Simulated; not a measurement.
# AgBrO₃, space group R3m: an SCF with error handling

Computed with an electronic-structure code, Python API.

At the Python prompt:
```pycon
>>> import warnings
>>> import dft as az
>>> agbro3 = (
...     az.Lattice.of((2.80609, 1.6201, 2.83262), (-2.80609, 1.6201, 2.83262), (0.0, -3.24019, 2.83262))
...     .atom("Ag", (0.95935, 0.95935, 0.95935))
...     .atom("Br", (0.49305, 0.49305, 0.49305))
...     .atom("O", (0.09718, 0.56759, 0.56759))
...     .atom("O", (0.56759, 0.56759, 0.09718))
...     .atom("O", (0.56759, 0.09718, 0.56759))
... )
>>> agbro3.resolved().tree()["lattice"]
((2.80609, 1.6201, 2.83262), (-2.80609, 1.6201, 2.83262), (0.0, -3.24019, 2.83262))
>>> job = (
...     agbro3.calculation()
...     .functional(az.Functional.R2SCAN, dispersion="d3bjatm")
...     .mixing("msr1", preconditioner="kerker_dos")
...     .kpoints(length=12)
...     .accuracy("medium")
... )
>>> warnings.simplefilter("ignore")
>>> report = None
>>> try:
...     outcome = job.occupations("fixed").scf(max_iterations=60).band_table().run(threads=1, backend="cpu")
...     kinds = {n["data"]["kind"] for n in outcome.notices if n["data"].get("severity") != "audit"}
...     print("fixed occupations: gap by band count", round(outcome.report["gap_by_band_count_ev"], 3), "eV, notices", sorted(kinds))
...     if outcome.report["gap_by_band_count_ev"] > 0.1:
...         report = outcome.report
... except az.DftError as error:
...     print(type(error).__name__, "under fixed occupations:", str(error)[:140])
...
fixed occupations: gap by band count 2.848 eV, notices []
>>> if report is None:
...     report = job.occupations("cold", width=0.1).run(threads=1, backend="cpu").report
...     print("smeared: TS =", round(report["entropy_ts_ev"], 5), "eV")
...
>>> print(f"F = {report['free_energy_ev']:.5f} eV")
F = -12094.48792 eV
```

These settings explore the input space; cutoff and mesh may be short of convergence. Along an axis with an odd division the mesh misses the point at one half; a gap read on a finite mesh is an upper bound on this functional's gap. Semilocal gaps usually lie well under measured ones. Energy and stress may still move on a finer k-point mesh. This cell is a computed structure, which may not be the phase found in nature. Gaps and levels are Kohn-Sham values on a finite set of k-points, without spin-orbit coupling. Finished in 4.5 s on 1 thread of AMD EPYC 7R13 Processor (Zen 3) (shared host), peak memory 0.47 GiB.
